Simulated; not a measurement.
Computed with an electronic-structure code, DFT PBE, scalar-relativistic, plane waves, PAW. Settings: cutoff 420 eV, Γ-centred meshes spaced at most about 0.3 Å⁻¹, and about 0.25 Å⁻¹ or finer for metals (2π included), Gaussian smearing. No spin polarisation.

These are static total energies at zero pressure.

Question: Order these relaxed structures of TiS3 by energy, lowest first, with the energy over the lowest of them.
A.

```cif
data_structure
_symmetry_space_group_name_H-M 'P6/mmm'
_symmetry_Int_Tables_number 191
_cell_length_a 4.4557
_cell_length_b 4.4557
_cell_length_c 4.6879
_cell_angle_alpha 90.000
_cell_angle_beta 90.000
_cell_angle_gamma 120.000
_cell_volume 80.60
loop_
_atom_site_label
_atom_site_type_symbol
_atom_site_symmetry_multiplicity
_atom_site_Wyckoff_symbol
_atom_site_fract_x
_atom_site_fract_y
_atom_site_fract_z
_atom_site_occupancy
Ti1 Ti 1 a 0.00000 0.00000 0.00000 1
S1 S 1 b 0.00000 0.00000 0.50000 1
S2 S 2 c 0.33333 0.66667 0.00000 1
```

B.

```cif
data_structure
_symmetry_space_group_name_H-M 'Fm-3m'
_symmetry_Int_Tables_number 225
_cell_length_a 6.2479
_cell_length_b 6.2479
_cell_length_c 6.2479
_cell_angle_alpha 90.000
_cell_angle_beta 90.000
_cell_angle_gamma 90.000
_cell_volume 243.90
loop_
_atom_site_label
_atom_site_type_symbol
_atom_site_symmetry_multiplicity
_atom_site_Wyckoff_symbol
_atom_site_fract_x
_atom_site_fract_y
_atom_site_fract_z
_atom_site_occupancy
Ti1 Ti 4 b 0.50000 0.00000 0.00000 1
S1 S 8 c 0.25000 0.75000 0.75000 1
S2 S 4 a 0.00000 0.00000 0.00000 1
```

Answer: A (0 meV/atom), B (380 meV/atom). Forms: A anti-Li3N type, P6/mmm; B BiF3 (D0_3) type, Fm-3m. Counting S atoms around Ti (those within 1.25 times the shortest such distance or 1.15 times the sum of covalent radii; a plus sign parts nearer from farther groups): A has Ti 2+6; B has Ti 8+6. Both come from invented guesses. The lowest form computed isn't among them: it has space group P2_1/m (No. 11), 20.8 Å³/atom, is reached from a measured cell (COD) and lies 0.59 eV/atom below the best shown.

Cells relaxed within their symmetry can be saddle points. Some types were kept out of the candidates beforehand, so the set may lack a known form.
